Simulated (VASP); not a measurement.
Here is a VASP 6.6.1 calculation.

Contents of INCAR:

```
SYSTEM = NaFeO2
PREC = Accurate
ENCUT = 520
EDIFF = 1E-6
ISMEAR = -1
SIGMA = 0.05
LREAL = .FALSE.
LASPH = .TRUE.
NELM = 120
ALGO = Normal
ISIF = 2
LWAVE = .FALSE.
LCHARG = .FALSE.
ISPIN = 2
MAGMOM = 3 0 0 0
LORBIT = 11
LMAXMIX = 4
METAGGA = TPSS
LMIXTAU = .TRUE.
```

KPOINTS

```
regular mesh
0
G
  7 7 7
  0 0 0
```

Contents of POSCAR:

```
NaFeO2
1.0
    1.5090029946      0.8712232851      5.3370547170
   -1.5090029946      0.8712232851      5.3370547170
    0.0000000000     -1.7424465703      5.3370547170
Fe Na O
1 1 2
Direct
    0.5000000000      0.5000000000      0.5000000000
    0.0000000000      0.0000000000      0.0000000000
    0.2348611600      0.2348611600      0.2348611600
    0.7651388400      0.7651388400      0.7651388400
```

The input KPOINTS_OPT:

```
path GLB1,BZGX,QFP1Z,LP
20
line-mode
reciprocal
 0.0000000000  0.0000000000  0.0000000000  G
 0.5000000000  0.0000000000  0.0000000000  L

 0.5000000000  0.0000000000  0.0000000000  L
 0.5000000000  0.1844316326 -0.1844316326  B1

 0.8155683674  0.5000000000  0.1844316326  B
 0.5000000000  0.5000000000  0.5000000000  Z

 0.5000000000  0.5000000000  0.5000000000  Z
 0.0000000000  0.0000000000  0.0000000000  G

 0.0000000000  0.0000000000  0.0000000000  G
 0.3422158163  0.0000000000 -0.3422158163  X

 0.6577841837  0.3422158163  0.0000000000  Q
 0.5000000000  0.5000000000  0.0000000000  F

 0.5000000000  0.5000000000  0.0000000000  F
 0.6577841837  0.6577841837  0.1844316326  P1

 0.6577841837  0.6577841837  0.1844316326  P1
 0.5000000000  0.5000000000  0.5000000000  Z

 0.5000000000  0.0000000000  0.0000000000  L
 0.8155683674  0.3422158163  0.3422158163  P
```

Potentials or basis: VASP PAW PBE potentials, release 64 (Fe, Na_pv, O).

Command:

```console
$ cat potpaw_PBE.64/Fe/POTCAR potpaw_PBE.64/Na_pv/POTCAR potpaw_PBE.64/O/POTCAR > POTCAR
$ mpirun -np 1 vasp_std > vasp.out
```

Question: Predict the band gap on the k mesh.

Answer: 0.06 eV, indirect (least direct gap 0.23 eV).

Question: Estimate the largest force.

Answer: 0.161 eV/Å.

Question: Estimate the band gap along the path.

Answer: 0.02 eV, indirect (least direct gap 0.18 eV).

Question: What does it give for the site moments?

Answer: Fe +4.02; Na +0.01; O +0.35 μB.

Forces in eV/Å, atoms in the order of the input:
```
Fe   0.000  0.000  0.000
Na   0.000  0.000  0.000
O    0.000  0.000  0.161
O    0.000  0.000 -0.161
```

Caveat: the PAW data sets were made with another functional, which shifts forces and pressure a little; a cell with one magnetic atom can't hold antiferromagnetic order, which such compounds often take. TPSS opens gaps a little over a GGA but as a rule still falls short of measured ones.

Cost: the TPSS band structure behind this (4 atoms in its input) took 20 min of wall time on one MPI rank of Intel Xeon Platinum 8559C (Emerald Rapids). The host was shared with other jobs, which can slow a run.
